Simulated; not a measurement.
# NbB2 (P6/mmm): reference runs

Reference runs on NbB2: the cell as given and a disturbed copy.

All numbers are computed with an electronic-structure code; they aren't measurements. Logs are shortened: lines on timing, memory, paths and dates and some standing lists are left out, and cuts for length are marked.

### 1 Starting point

It takes space group P6/mmm (No. 191, hexagonal). The conventional cell has a = 3.086 Å, b = 3.086 Å, c = 3.306 Å, α = 90.00°, β = 90.00°, γ = 120.00°. Nb (site symmetry 6/mmm) is surrounded by 12 B at 2.43 Å. Around B (site symmetry -6m2) lie 3 B at 1.78 Å.

### 2 Single point, PBE

File input.yaml:

```yaml
crystal:
  lattice:
    - [3.086, 0.0, 0.0]
    - [-1.543, 2.6725543961, 0.0]
    - [0.0, 0.0, 3.306]
  atoms:
    - { symbol: Nb, position: [0.0, 0.0, 0.0] }
    - { symbol: B, position: [0.6666666667, 0.3333333333, 0.5] }
    - { symbol: B, position: [0.3333333333, 0.6666666667, 0.5] }
kpoints:
  mp_grid: { grid: [10, 10, 8] }
scf:
  occupations: { method: fermi_dirac, width: 0.05 }
hamiltonian:
  xc: pbe
  pseudopotentials: { kind: all_electron, lapw: { basis_error: 0.001 } }
output:
  forces: true
  stress: true
  eigenvalues: true
  populations: true
```

Potentials or basis: all-electron LAPW, scalar-relativistic.

Launch:

```console
> dft run input.yaml --threads 2 --pin off --max-ram 6144MiB --backend cpu --events-out ev --progress --plain --runs-dir out
```

Output:

```text
Warning: RAYON_NUM_THREADS=2 ignored (pool sized by the plan → 2); use --threads N
Nb: projections on atomic orbitals take those of the free atom 1s2 2s2 2p6 3s2 3p6 3d10 4s2 4p6 4d4 5s1, of charge +0.00 (hamiltonian.pseudopotentials.projection_atoms)
B: projections on atomic orbitals take those of the free atom 1s2 2s2 2p1, of charge +0.00 (hamiltonian.pseudopotentials.projection_atoms)
LAPW: plane waves up to 8.850 Å⁻¹, error target 1.0e-3 eV per atom; small_component_spin mean_spin; B in spheres of 0.891 Å, 5 of its electrons in bands, Dirac shells []; Nb in spheres of 1.232 Å, 31 of its electrons in bands, Dirac shells [] (how accurate: hamiltonian.pseudopotentials.lapw.basis_error, Limitations)
Engine: dft, aarch64-unknown-linux-gnu
Pseudopotentials: kind: all_electron
Pseudopotential: Nb, LAPW, valence charge 31, lapw/all_electron/scalar/gaussian/Nb, Koelling and Harmon's equation, gaussian nucleus
Pseudopotential: B, LAPW, valence charge 5, lapw/all_electron/scalar/gaussian/B, Koelling and Harmon's equation, gaussian nucleus
Functional definition: PBE
  parameter kappa = 0.804
  parameter beta = 0.06672455060314922
  exchange = pbe_x(kappa = kappa, mu = beta*pi^2/3)
  correlation = pbe_c(beta = beta)
Crystal: 3 atoms, lattice volume = 27.266 Å³
Basis set: ecut = 298.3832335305359 eV, 327 PW (Γ), exchange–correlation at level 2
Bands: 25, of which v1, the nominal top of the filled ones, is band 21 counted from 1 (20 counted from 0)
Symmetry: 24 space group operations
Space group: P6/mmm (ITA 191), of the structure as read, at distance tolerance 3.0e-5 Å
k-points: 70 of 800
Non-local potential: Nb, projectors of the file, none
Non-local potential: B, projectors of the file, none
Initial density: superposition of atomic densities (chi_scale 0.1, normalization cell, long waves kept (reshape's long-wave potential 0.00 eV rms))
Initial wavefunctions: plane waves of lowest kinetic energy (no species holds an atomic orbital)
Functional: x = pbe(κ = 0.804, μ = 0.2195149727645171), c = pbe(β = 0.06672455060314922)
iter 1 solved again at ethr=2.26e-2 eV; its pass at ethr=1.00e-1 eV (dr2=9.25e0 eV) is discarded
SCF iter   1: F=—  HF=-105303.590136 eV  |F-HF|=—  |Δ(HF+E_count)|=         —  Δρ=1.35e-1  dr2=9.25e0  ethr=2.26e-2  ⟨swp⟩=2.0  Hψ=11565  notcnv=0
preconditioner: auto → none  [metal: Δε(μ)=0.035 eV  Ē_g=10.795 eV  σ=0.050 eV  W_gap=0.18  n_scr=8 (ndim 8)  ℏωp=23.6 eV  f_vac=0.000  D(μ)=0.98/eV (n_scr^D=8)  sad-step TF]
SCF iter   2: F=—  HF=-105300.588690 eV  |F-HF|=—  |Δ(HF+E_count)|=    3.00e0  Δρ=5.01e-2  dr2=1.29e0  ethr=2.26e-2  ⟨swp⟩=2.3  Hψ=4508  notcnv=0
iter 3 solved again at ethr=1.48e-4 eV; its pass at ethr=3.15e-3 eV (dr2=6.06e-2 eV) is discarded
SCF iter   3: F=—  HF=-105300.324960 eV  |F-HF|=—  |Δ(HF+E_count)|=   2.64e-1  Δρ=1.33e-2  dr2=6.07e-2  ethr=1.48e-4  ⟨swp⟩=2.0  Hψ=9225  notcnv=0
SCF iter   4: F=—  HF=-105300.292628 eV  |F-HF|=—  |Δ(HF+E_count)|=         —  Δρ=4.88e-3  dr2=3.71e-3  ethr=1.48e-4  ⟨swp⟩=3.0  Hψ=5343  notcnv=0
the basis was enlarged: its passes take 88.5 KiB over the memory plan, 2 of 2 planned eigensolver slots
SCF iter   5: F=—  HF=-105300.286261 eV  |F-HF|=—  |Δ(HF+E_count)|=   6.37e-3  Δρ=1.66e-3  dr2=4.44e-4  ethr=9.06e-6  ⟨swp⟩=2.9  Hψ=5173  notcnv=0
SCF iter   6: F=—  HF=-105300.286213 eV  |F-HF|=—  |Δ(HF+E_count)|=   4.78e-5  Δρ=2.35e-4  dr2=1.69e-5  ethr=1.08e-6  ⟨swp⟩=2.0  Hψ=4954  notcnv=0
SCF iter   7: F=—  HF=-105300.286193 eV  |F-HF|=—  |Δ(HF+E_count)|=   2.02e-5  Δρ=3.59e-5  dr2=5.56e-7  ethr=4.12e-8  ⟨swp⟩=2.4  Hψ=4995  notcnv=0
SCF iter   8: F=-105300.286192 eV  HF=-105300.286192 eV  |F-HF|=9.52e-9  |Δ(HF+E_count)|=   1.13e-6  Δρ=4.81e-6  dr2=8.61e-9  ethr=1.36e-9  ⟨swp⟩=3.0  Hψ=5102  notcnv=0
SCF 1 converged in 8 iterations: F = -105300.286192 eV  dr2 = 8.61e-9
SCF converged after 8 iterations
Free energy (F): -105300.286192 eV
Harris-Foulkes:  -105300.286192 eV  (|F-HF|=9.52e-9)
Internal energy: -105300.276340 eV  (E = F + TS)
E sigma→0 (E₀):  -105300.281266 eV
Entropy (-TS):   -0.009851 eV (-3.284 meV/atom)
Fermi energy:    20.310012 eV
--- Per-component energies (eV) ---
  E_band       = -5103.359016
  E_kinetic    = 108891.513077
  E_xc         = -3465.246422
  E_electrostatic = -210726.542996  (all electrons and nuclei)
  E_smearing   = -0.009851  (= −TS)
  E_closure    = 0.000000  (closes the sum)
  E_atoms      = -105274.522247  (free atoms, spherical and without spin; not in F)
  Σ components = -105300.286192   (vs F -105300.286192, Δ=0.00e0)
  Basis errors (estimates in eV, not in F): energy 4.8e-4 per atom: plane waves 4.4e-4 (2.4e-4 summed), levels above the bands 6.0e-41, relativity 2.5e-8, radial functions 4.7e-5, core shells 3.3e-11; eigenvalues (radial functions only) 3.8e-6; not estimated: angular momenta, meshes, grids; target (lapw.basis_error) 1.0e-3; muffin-tin radii B 0.891 Å, Nb 1.232 Å
--- Forces (eV/Å), atoms counted from 1 ---
  atom   1  Nb     0.00000000    -0.00000000     0.00000000
  atom   2  B      0.00000000     0.00000000     0.00000000
  atom   3  B     -0.00000000    -0.00000000    -0.00000000
  max |Σ_I F_I| component: 9.25e-18 eV/Å
--- Stress (GPa, compression-positive) ---
        6.612498      -0.000000      -0.000000
       -0.000000       6.612498      -0.000000
       -0.000000      -0.000000       5.853499
  P = ⅓ Tr σ = 6.3595 GPa (63.595 kbar)
--- Band table (eV; the first three rows and the last of 70) ---
  k-point 0: bands = ["-415.6792", "-323.5784", "-323.5533", "-323.5533", "-173.1563", "-173.1502", "-173.1502", "-173.1318", "-173.1318", "-153.7957", "-153.7824", "-35.4026", "-11.5995", "-11.1288", "-11.1288", "5.9672", "15.9900", "15.9900", "16.0081", "17.1532", "21.6217", "21.6217", "23.4993", "23.4993", "24.6754"]
  k-point 1: bands = ["-415.6792", "-323.5784", "-323.5533", "-323.5533", "-173.1563", "-173.1502", "-173.1502", "-173.1318", "-173.1318", "-153.7957", "-153.7824", "-35.3992", "-11.6562", "-11.1243", "-11.1243", "6.2198", "15.1113", "16.1663", "16.1663", "17.9375", "20.7849", "20.7849", "22.9599", "22.9599", "24.7462"]
  k-point 2: bands = ["-415.6792", "-323.5784", "-323.5533", "-323.5533", "-173.1563", "-173.1502", "-173.1502", "-173.1318", "-173.1318", "-153.7957", "-153.7824", "-35.3908", "-11.7904", "-11.1136", "-11.1136", "6.9072", "13.7049", "16.6883", "16.6883", "19.1475", "19.6224", "19.6224", "21.6882", "21.6882", "24.7009"]
  k-point 69: bands = ["-415.6792", "-323.5784", "-323.5533", "-323.5533", "-173.1563", "-173.1502", "-173.1502", "-173.1318", "-173.1318", "-153.7899", "-153.7882", "-35.2756", "-11.7679", "-11.6815", "-11.5387", "9.6562", "10.6157", "14.1354", "15.8815", "16.0120", "22.5644", "24.6666", "24.7744", "25.3071", "26.1764"]
--- Löwdin populations: 3 sites ---
  site symbol       q [e]
     0     Nb     40.3717
     1      B      5.2968
     2      B      5.2968
  spilling = 0.000680 (of n_electrons = 51.000000)
```

Wall time 9 s (2 threads of Arm Neoverse V1, shared host); peak memory 0.34 GiB.

What came out:

| Quantity | Value |
| --- | --- |
| Free energy | -105300.2862 eV |
| Pressure | 6.4 GPa |
| Band gap on the k mesh | none (metal or under the smearing width) |
| Loewdin charges | Nb +0.63; B -0.30 e |

Stress tensor (GPa, compression positive):
```
6.61 0.00 0.00
0.00 6.61 0.00
0.00 0.00 5.85
```

### 3 Single point, PBE (atoms moved at random, drawn with an rms of 0.05 Å)

input.yaml: that of step 2 with these lines changed.

```diff
@@ -6,5 +6,5 @@
   atoms:
-    - { symbol: Nb, position: [0.0, 0.0, 0.0] }
-    - { symbol: B, position: [0.6666666667, 0.3333333333, 0.5] }
-    - { symbol: B, position: [0.3333333333, 0.6666666667, 0.5] }
+    - { symbol: Nb, position: [-0.001893, -0.005831, 0.010435] }
+    - { symbol: B, position: [0.660358, 0.330092, 0.494811] }
+    - { symbol: B, position: [0.340396, 0.655526, 0.518055] }
 kpoints:
```

Potentials or basis: all-electron LAPW, scalar-relativistic.

Launch:

```console
> dft run input.yaml --threads 2 --pin off --max-ram 6144MiB --backend cpu --events-out ev --progress --plain --runs-dir out
```

Output:

```text
Warning: RAYON_NUM_THREADS=2 ignored (pool sized by the plan → 2); use --threads N
Nb: projections on atomic orbitals take those of the free atom 1s2 2s2 2p6 3s2 3p6 3d10 4s2 4p6 4d4 5s1, of charge +0.00 (hamiltonian.pseudopotentials.projection_atoms)
B: projections on atomic orbitals take those of the free atom 1s2 2s2 2p1, of charge +0.00 (hamiltonian.pseudopotentials.projection_atoms)
LAPW: plane waves up to 9.103 Å⁻¹, error target 1.0e-3 eV per atom; small_component_spin mean_spin; B in spheres of 0.863 Å, 5 of its electrons in bands, Dirac shells []; Nb in spheres of 1.197 Å, 31 of its electrons in bands, Dirac shells [] (how accurate: hamiltonian.pseudopotentials.lapw.basis_error, Limitations)
[... 2 set-up lines as earlier in the session ...]
[... 57 lines left out ...]
  P = ⅓ Tr σ = 6.9037 GPa (69.037 kbar)
--- Band table (eV; the first three rows and the last of 404) ---
  k-point 0: bands = ["-415.6721", "-323.5714", "-323.5512", "-323.5412", "-173.1501", "-173.1465", "-173.1401", "-173.1245", "-173.1241", "-153.8021", "-153.7883", "-35.3977", "-11.5960", "-11.1417", "-11.1080", "5.9668", "15.7730", "15.9982", "16.1925", "17.1655", "21.5669", "21.6643", "23.3145", "23.7273", "24.1828"]
  k-point 1: bands = ["-415.6721", "-323.5714", "-323.5512", "-323.5412", "-173.1501", "-173.1465", "-173.1401", "-173.1245", "-173.1241", "-153.8021", "-153.7883", "-35.3942", "-11.6527", "-11.1371", "-11.1037", "6.2194", "15.1001", "15.9573", "16.3699", "17.9416", "20.6403", "20.9119", "22.7779", "23.1745", "24.7251"]
  k-point 2: bands = ["-415.6721", "-323.5714", "-323.5512", "-323.5412", "-173.1501", "-173.1465", "-173.1401", "-173.1245", "-173.1241", "-153.8021", "-153.7883", "-35.3858", "-11.7871", "-11.1260", "-11.0932", "6.9069", "13.6980", "16.4684", "16.8979", "19.1499", "19.4310", "19.8022", "21.5237", "21.8842", "24.6859"]
  k-point 403: bands = ["-415.6721", "-323.5714", "-323.5512", "-323.5412", "-173.1501", "-173.1465", "-173.1401", "-173.1245", "-173.1241", "-153.7956", "-153.7947", "-35.2809", "-11.8223", "-11.7859", "-11.2788", "9.0130", "11.9088", "14.0771", "14.3417", "17.0785", "22.4696", "23.3369", "24.0378", "25.4223", "25.6399"]
--- Löwdin populations: 3 sites ---
  site symbol       q [e]
     0     Nb     40.3736
     1      B      5.2957
     2      B      5.2959
  spilling = 0.000683 (of n_electrons = 51.000000)
```

populations.tsv:

```text
# site	symbol	l	j	q
# orbitals = lowdin
# n_electrons = 51.000000
# spilling = 0.000683
# projection_atom_Nb: 1s2 2s2 2p6 3s2 3p6 3d10 4s2 4p6 4d4 5s1
# projection_atom_B: 1s2 2s2 2p1
0	Nb	0_1S	-	1.999994
0	Nb	0_2S	-	1.999719
0	Nb	0_3S	-	1.995081
0	Nb	0_4S	-	1.912370
0	Nb	0_5S	-	0.320762
0	Nb	1_2P	-	5.999999
0	Nb	1_3P	-	5.999887
0	Nb	1_4P	-	5.982960
0	Nb	2_3D	-	9.999933
0	Nb	2_4D	-	4.162871
1	B	0_1S	-	1.986188
1	B	0_2S	-	0.713041
1	B	1_2P	-	2.596445
2	B	0_1S	-	1.986200
2	B	0_2S	-	0.712930
2	B	1_2P	-	2.596792
```

Run time: 86 s. Hardware: 2 threads of Arm Neoverse V1, shared host; peak memory 0.79 GiB.

Results:

```yaml
Free_energy: -105300.2440 eV
Pressure: 6.9 GPa
Largest_force: 0.935 eV/Å
Band_gap_on_the_k_mesh: none (metal or under the smearing width)
Loewdin_charges: Nb +0.63; B -0.30 e
```

Forces on the atoms (eV/Å):
```
Nb   0.104 -0.040 -0.208
B    0.679 -0.299  0.569
B   -0.784  0.338 -0.361
```

Stress tensor (GPa, compression positive):
```
 7.31 -0.14  0.10
-0.14  7.06 -0.03
 0.10 -0.03  6.34
```

Levels at points of the mesh, in eV from the Fermi level:
```tsv
k point	band 18	band 19	band 20	band 21	band 22	band 23
(0.00, 0.00, 0.00)	-4.34	-4.14	-3.17	1.23	1.33	2.98
(0.00, 0.00, -0.50)	-2.34	-1.99	-1.61	-1.58	-1.17	-1.13
(0.00, -0.50, 0.00)	-5.36	-4.51	-4.29	0.34	1.83	2.64
(0.00, -0.50, -0.50)	-6.30	-5.81	-3.46	2.19	3.01	3.53
(-0.50, 0.00, 0.00)	-5.40	-4.51	-4.33	0.35	1.91	2.65
(-0.50, 0.00, -0.50)	-6.32	-5.78	-3.49	2.20	3.01	3.52
(-0.50, -0.50, 0.00)	-5.15	-4.44	-4.12	0.29	1.38	2.62
(-0.50, -0.50, -0.50)	-6.26	-5.99	-3.26	2.14	3.00	3.70
```
